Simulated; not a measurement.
# TiS2: response to strain, part 2 of 2

TiS2 is deformed so: zz strain of -2 %. What stress and forces result, by LAPW, PAW and all-electron datasets made for the crystal?

DFT LDA; a database cell (COD). «Crystal datasets» are all-electron PAW datasets made for this crystal. The steps go on from the part before.

## Step 5: All-electron PAW on datasets made for the crystal

input.yaml

```yaml
crystal:
  lattice:
    - [3.4120005726, 0.0, 0.0]
    - [-1.7060002863, 2.9548791736, 0.0]
    - [0.0, 0.0, 5.5811]
  atoms:
    - { symbol: Ti, position: [0.0, 0.0, 0.0] }
    - { symbol: S, position: [0.3333333333, 0.6666666667, 0.25] }
    - { symbol: S, position: [0.6666666667, 0.3333333333, 0.75] }
kpoints:
  mp_grid: { grid: [12, 12, 7] }
scf:
  occupations: { method: fermi_dirac, width: 0.05 }
hamiltonian:
  xc: lda
  pseudopotentials: { kind: all_electron, datasets: crystal }
output:
  forces: true
  stress: true
  eigenvalues: true
  efg: { contact_densities: true }
```

On the command line:

```sh
$ dft run input.yaml --threads 1 --pin off --max-ram 4096MiB --backend cpu --events-out ev --progress --plain --runs-dir out
```

The program printed:

```text
hamiltonian.pseudopotentials.datasets: crystal makes datasets for this crystal and solves the spheres of its atoms anew in each pass: cutoff 320.0 eV, the density's 1280.0 eV; for an error of 0.50 meV an atom under PBE, 1.5 meV for the cell; an energy difference from a run of another recipe may be off by several times the error for the cell, under r2SCAN by more, where some 0.1 meV an atom stays at smaller errors; S in spheres of 1.132 Å, 6 of its electrons in bands; Ti in spheres of 1.275 Å, 4 of its electrons in bands, 8 on its site; only band paths and densities of states list, in semicore columns, the levels of the semicore shells that are solved separately: 3s of Ti, 3p of Ti
Engine: dft
Pseudopotentials: kind: all_electron
Pseudopotential: Ti, paw, valence charge 12, recommended cutoff 320 eV (normal), Koelling and Harmon's equation, gaussian nucleus
Pseudopotential: S, paw, valence charge 6, recommended cutoff 320 eV (normal), Koelling and Harmon's equation, gaussian nucleus
Functional definition: SPW92
  exchange = slater_x
  correlation = pw_c
Crystal: 3 atoms, lattice volume = 56.269 Å³
Basis set: ecut = 320 eV, 713 PW (Γ)
Bands: 12, of which v1, the nominal top of the filled ones, is band 8 counted from 1 (7 counted from 0)
Symmetry: 12 space group operations
Space group: P-3m1 (ITA 164), of the structure as read, at distance tolerance 3.8e-5 Å
k-points: 112 of 1008
Non-local potential: Ti, projectors of the file, l = 0: 1, l = 1: 1, l = 2: 2
Non-local potential: S, projectors of the file, l = 0: 1, l = 1: 1, l = 2: 2
PAW form: soft (Blöchl's): semilocal exchange-correlation on the pseudo side does not see the compensation charge
PAW one-centre angular grid: Ti, 590 points (default); XC on its mesh's 1927 points in the sphere
PAW one-centre angular grid: S, 110 points (default); XC on its mesh's 1925 points in the sphere
Initial density: superposition of atomic densities (neutral atoms: chi_scale 0, normalization atom)
Initial wavefunctions: pseudopotential atomic-orbital guess
Functional: x = slater, c = lda
iter 1 solved again at ethr=2.04e-2 eV; its pass at ethr=1.00e-1 eV (dr2=3.26e0 eV) is discarded
SCF iter   1: F=—  HF=-44849.489922 eV  |F-HF|=—  |Δ(HF+E_count)|=         —  Δρ=7.21e-2  dr2=3.58e0  ethr=2.04e-2  ⟨swp⟩=2.0  Hψ=7608  notcnv=0
preconditioner: auto → none  [insulator: Δε(μ)=0.683 eV  Ē_g=7.837 eV  σ=0.050 eV  W_gap=1.00  n_scr=8 (ndim 8)  ℏωp=19.8 eV  f_vac=0.000  D(μ)=0.00/eV (n_scr^D=0)  ε∞_Penn≈7.4]
SCF iter   2: F=—  HF=-44849.921671 eV  |F-HF|=—  |Δ(HF+E_count)|=   4.32e-1  Δρ=1.21e-1  dr2=1.55e1  ethr=2.04e-2  ⟨swp⟩=4.0  Hψ=4481  notcnv=1  recentre
SCF iter   3: F=—  HF=-44849.018232 eV  |F-HF|=—  |Δ(HF+E_count)|=   9.03e-1  Δρ=5.56e-2  dr2=2.52e0  ethr=2.04e-2  ⟨swp⟩=4.0  Hψ=3989  notcnv=0  defer=1
SCF iter   4: F=—  HF=-44848.597929 eV  |F-HF|=—  |Δ(HF+E_count)|=   4.20e-1  Δρ=1.89e-2  dr2=3.21e-1  ethr=1.57e-2  ⟨swp⟩=2.0  Hψ=2689  notcnv=0
SCF iter   5: F=—  HF=-44848.645277 eV  |F-HF|=—  |Δ(HF+E_count)|=   4.73e-2  Δρ=2.22e-2  dr2=4.86e-1  ethr=2.01e-3  ⟨swp⟩=3.4  Hψ=4436  notcnv=0  defer=5
SCF iter   6: F=—  HF=-44848.599742 eV  |F-HF|=—  |Δ(HF+E_count)|=   4.55e-2  Δρ=1.17e-2  dr2=1.32e-1  ethr=2.01e-3  ⟨swp⟩=2.0  Hψ=2690  notcnv=0
iter 7 solved again at ethr=5.65e-5 eV; its pass at ethr=8.26e-4 eV (dr2=9.03e-3 eV) is discarded
SCF iter   7: F=—  HF=-44848.588509 eV  |F-HF|=—  |Δ(HF+E_count)|=   1.12e-2  Δρ=3.23e-3  dr2=9.39e-3  ethr=5.65e-5  ⟨swp⟩=2.2  Hψ=5427  notcnv=0  defer=2
SCF iter   8: F=—  HF=-44848.587478 eV  |F-HF|=—  |Δ(HF+E_count)|=   1.03e-3  Δρ=1.10e-3  dr2=1.20e-3  ethr=5.65e-5  ⟨swp⟩=2.2  Hψ=2650  notcnv=0  defer=5
SCF iter   9: F=—  HF=-44848.587455 eV  |F-HF|=—  |Δ(HF+E_count)|=   2.28e-5  Δρ=1.83e-4  dr2=1.84e-5  ethr=7.50e-6  ⟨swp⟩=3.4  Hψ=3372  notcnv=0  defer=2
SCF iter  10: F=—  HF=-44848.587457 eV  |F-HF|=—  |Δ(HF+E_count)|=   1.49e-6  Δρ=7.95e-5  dr2=7.10e-6  ethr=1.15e-7  ⟨swp⟩=3.9  Hψ=3219  notcnv=0  defer=2
SCF iter  11: F=—  HF=-44848.587456 eV  |F-HF|=—  |Δ(HF+E_count)|=   6.27e-7  Δρ=5.35e-5  dr2=3.01e-6  ethr=4.44e-8  ⟨swp⟩=2.0  Hψ=2294  notcnv=0  defer=1
SCF iter  12: F=-44848.587456 eV  HF=-44848.587456 eV  |F-HF|=6.08e-8  |Δ(HF+E_count)|=   3.37e-7  Δρ=7.94e-6  dr2=6.64e-8  ethr=1.88e-8  ⟨swp⟩=2.4  Hψ=2332  notcnv=0
SCF 1 converged in 12 iterations: F = -44848.587455 eV  dr2 = 6.64e-8
  Residual-converged pass: ⟨swp⟩=5.8  Hψ=4653  notcnv=0  max |occ|·‖R‖ = 6.4e-6 eV (tolerance 6.5e-6 eV)  dr2=2.97e-8  dr2_onsite=7.92e-9  max |Δocc| = 2.8e-8
SCF converged after 12 iterations
Free energy (F): -44848.587455 eV
Harris-Foulkes:  -44848.587455 eV  (|F-HF|=6.08e-8)
Internal energy: -44848.583262 eV  (E = F + TS)
E sigma→0 (E₀):  -44848.585358 eV
Entropy (-TS):   -0.004193 eV (-1.398 meV/atom)
Past the cutoff: the bands carry plane waves up to 1.75 times it, of which those up to 1.5 times it add -0.000101 eV an atom, each by itself; the spheres take 0.000049 eV an atom off the energy for waves past 1.75 times it
By the cutoff:   a pressure is off by up to 0.005 GPa (1.2 times the spheres' own share and the shells' term, over an atom's volume, and 0.004 GPa: a bound that held against runs at twice the plane waves)
Past the cutoffs: a stress includes 0.0010 GPa for waves and charges beyond them, in addition to the slope of what the spheres take
In the spheres:  the bands' charges fall short by 4.9e-8 e at most (sound up to 1e-3), those of shells solved beside the bands by 2.1e-6 e (sound up to 5e-4)
Fermi energy:    8.567886 eV
--- Per-component energies (eV) ---
  The terms above E_closure are by the made datasets' own strengths, without shells solved beside the bands.
--- Forces (eV/Å), atoms counted from 1 ---
  atom   1  Ti     0.00000000     0.00000000     0.00000000
  atom   2  S     -0.00000000     0.00000000    -0.11838642
  atom   3  S     -0.00000000    -0.00000000     0.11838642
  max |Σ_I F_I| component: 9.25e-18 eV/Å
--- Stress (GPa, compression-positive) ---
       -5.479815      -0.000000       0.000000
        0.000000      -5.479815      -0.000000
        0.000000      -0.000000      -2.476487
  P = ⅓ Tr σ = -4.4787 GPa (-44.787 kbar)
  It holds what live shells' own plane waves past their cutoff add
--- PAW observables at the nuclei: V_zz in 10²¹ V/m², potentials from the cell's mean, atoms counted from 1 ---
  atom   1  Ti V_zz =    -2.077666   η = 0.0000   by run symmetry: allowed
            electrostatic potential = -2522.192652 V   contact ρ = 56467.079629 e/Å³
  atom   2  S  V_zz =    -0.841337   η = 0.0000   by run symmetry: allowed
            electrostatic potential = -1630.956481 V   contact ρ = 19624.191182 e/Å³
  atom   3  S  V_zz =    -0.841337   η = 0.0000   by run symmetry: allowed
            electrostatic potential = -1630.956481 V   contact ρ = 19624.191182 e/Å³
--- Band table (eV; the first three rows and the last of 112) ---
  k-point 0: bands = ["-5.2443", "-3.3954", "3.0932", "5.6691", "5.6691", "8.6409", "8.6409", "8.6949", "8.9884", "8.9884", "9.4806"]
  k-point 1: bands = ["-5.1886", "-3.5036", "3.3079", "5.6785", "5.6785", "8.1490", "8.6004", "8.6004", "8.9848", "8.9848", "9.7460"]
  k-point 2: bands = ["-5.0354", "-3.7679", "3.8839", "5.7000", "5.7000", "7.1917", "8.5137", "8.5137", "8.9751", "8.9751", "9.9915"]
  k-point 111: bands = ["-3.2841", "-3.2841", "4.0680", "4.0680", "4.6594", "5.5408", "6.3941", "6.3941", "9.6329", "10.0166", "10.0166"]
```

Run time: 24 s. Hardware: 1 thread of Arm Neoverse V1, shared host; peak memory 0.74 GiB.

This run gives: pressure -4.48 GPa; no gap; largest force 0.118 eV/Å; Vzz Ti1 -2.08 (η = 0.00), S2 -0.84 (η = 0.00) (10²¹ V/m²).

## Step 6: Stress and forces compared

Stress (GPa, compression positive):

```tsv
method	xx	yy	zz	yz	xz	xy
LAPW	-5.48	-5.48	-2.47	0.00	0.00	0.00
PAW	-5.51	-5.51	-2.51	0.00	0.00	0.00
crystal datasets	-5.48	-5.48	-2.48	0.00	0.00	0.00
```

Forces (eV/Å):

```tsv
atom	LAPW x	LAPW y	LAPW z	PAW x	PAW y	PAW z	crystal datasets x	crystal datasets y	crystal datasets z
Ti1	0.000	0.000	0.000	0.000	0.000	0.000	0.000	0.000	0.000
S2	0.000	0.000	-0.118	0.000	0.000	-0.121	0.000	0.000	-0.118
S3	0.000	0.000	0.118	0.000	0.000	0.121	0.000	0.000	0.118
```

```
          method  pressure (GPa)  largest force (eV/Å)  Vzz Ti1 (10²¹ V/m²)  Vzz S2 (10²¹ V/m²)  SCF cycles, all passes
            LAPW           -4.48                 0.118                    –                   –                       9
             PAW           -4.51                 0.121                -2.09               -0.84                       6
crystal datasets           -4.48                 0.118                -2.08               -0.84                      12
```

## Step 7: Summary of results

What follows sums up all 2 parts.

| quantity | value |
| --- | --- |
| pressure | LAPW -4.48, PAW -4.51, crystal datasets -4.48 GPa |
| largest shear or deviatoric stress (LAPW) | 2.00 GPa |

What this shows: The largest part of the stress beyond the pressure is 2.00 GPa in size, in the zz component; the atoms are carried along and not relaxed. No run of the undeformed cell stands beside it, so the pressure holds what the given cell had before the change. PAW: stress within 0.03 GPa of LAPW, forces within 3 meV/Å. Crystal datasets: stress within 0.01 GPa of LAPW, forces within 1 meV/Å.
